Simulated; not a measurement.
# Ta5Si3: what a change does to the field gradients

Base: an entry of the Crystallography Open Database (COD), its atoms then relaxed with PBE in this cell.

```
CELL_PARAMETERS angstrom
-3.25850 3.25850 5.93650
3.25850 -3.25850 5.93650
3.25850 3.25850 -5.93650
ATOMIC_POSITIONS crystal
Ta 0.81498 0.31498 0.82926
Ta 0.31498 0.48571 0.50000
Ta 0.48571 0.98571 0.17074
Ta 0.98571 0.81498 0.50000
Ta 0.68502 0.51429 0.50000
Ta 0.18502 0.68502 0.17074
Ta 0.01429 0.18502 0.50000
Ta 0.51429 0.01429 0.82926
Ta 0.00000 0.00000 0.00000
Ta 0.50000 0.50000 0.00000
Si 0.25000 0.25000 0.00000
Si 0.75000 0.75000 0.00000
Si 0.86988 0.36988 0.23977
Si 0.36988 0.13012 0.50000
Si 0.13012 0.63012 0.76023
Si 0.63012 0.86988 0.50000
```

Sites (sets of like atoms) are named by element and the number of their first atom in this list.

Method: Kohn–Sham DFT, PBE, plane waves and PAW, scalar-relativistic, 420 eV cutoff, Γ-centred 8×8×8 k-points, Fermi–Dirac smearing 0.05 eV.

(1) Variant: z compressed by 2 %, ions relaxed. What happens to the gradients (10²¹ V/m²)?

Results:

(1) 

| site | atoms | V_zz base | η base | V_zz variant | η variant |
| --- | --- | --- | --- | --- | --- |
| Ta1 | 1, 2, 3, 4, 5, … | -9.27 | 0.76 | -10.72 | 0.76 |
| Ta9 | 9, 10 | 12.54 | 0.00 | 9.63 | 0.00 |
| Si11 | 11, 12 | 1.95 | 0.00 | 1.61 | 0.00 |
| Si13 | 13, 14, 15, 16 | 2.27 | 0.67 | 2.34 | 0.53 |

The largest change of V_zz is on Ta9, from 12.54 to 9.63. In per cent, |V_zz| changes by -23 to +16 on Ta, +3 on Si (all sites that start above 2).

The run finds no gap above 0.1 eV (a metal, or nearly one), so the gradients can move by 10 % or more with the k-mesh. Without spin–orbit coupling the gradients at and beside Ta can be off by some per cent, at some sites by more. With these PAW files V_zz is typically within 2 to 3 % of all-electron values, but misses above 10 % occur on Ta.
For the variant: At this changed cell the PBE pressure is 9 GPa.

Of two timed runs behind this (inputs of 16 atoms), the shorter took 44 s of wall time and the longer 63 s, on 4 threads of Intel Xeon Platinum 8488C (Sapphire Rapids). Launch command: `dft run input.yaml --threads 4 --pin off --max-ram 8192MiB --backend cpu --events-out ev --progress --plain --runs-dir out`. The hosts were shared, and the program was a development build.
